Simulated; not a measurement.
## TiS2: the effect of functional

Crystal: TiS2.

```
Ti S
1.0
     3.45690    0.00000    0.00000
    -1.72845    2.99376    0.00000
     0.00000    0.00000    5.76994
Ti S
1 2
Direct
  0.00000 0.00000 0.00000
  0.66667 0.33333 0.75000
  0.33333 0.66667 0.25000
```

The cell isn't the ideal one: volume scaled by 1.04.

Alike in all runs:

| Property | Result |
| --- | --- |
| Program | unnamed code |
| Task | single point |
| Potentials or basis | built-in PAW |
| k mesh | 9 × 9 × 5 |
| Occupations | fermi-dirac, width 0.05 eV |
| Spin | no spin polarisation |

```tsv
functional	cutoff	gap on the mesh (eV)	pressure (GPa)	largest force (eV/Å)
LDA	420 eV (not typed: the program's choice for these potentials)	none	-9.4	0.82
PBEsol	420 eV (not typed: the program's choice for these potentials)	?	?	?
r2SCAN	500 eV (not typed: the program's choice for these potentials)	0.19	-3.9	0.73
```

Q: What does the run with functional PBEsol give?

A: gap on the mesh none; pressure -6.8 GPa; largest force 0.68 eV/Å.

Caveats: the PAW data sets come from PBE, with cores solved anew for the run's functional, which leaves a small shift of forces and pressure; this functional lacks dispersion, which binds the layers, so the pressure and a relaxed spacing across them are unreliable (some runs); odd divisions of the mesh miss points on the zone boundary, where band edges often lie, so the gap on the mesh can be too wide (some runs).

A k mesh can miss the band edges.

A gap of «none» marks a metal or a gap under the smearing width.

Wall time of the runs with 3 atoms in the input: LDA single point, 0.69 s; PBEsol single point, 0.69 s; r2SCAN single point, 1.6 s. They ran on 2 threads of AMD EPYC 9R45 (Zen 5). Launch command: `dft run input.yaml --threads 2 --pin off --max-ram 5632MiB --backend cpu --events-out ev --progress --plain --runs-dir out`. The times give a sense of scale, and aren't a controlled comparison. The hosts were shared, and the program was a development build.
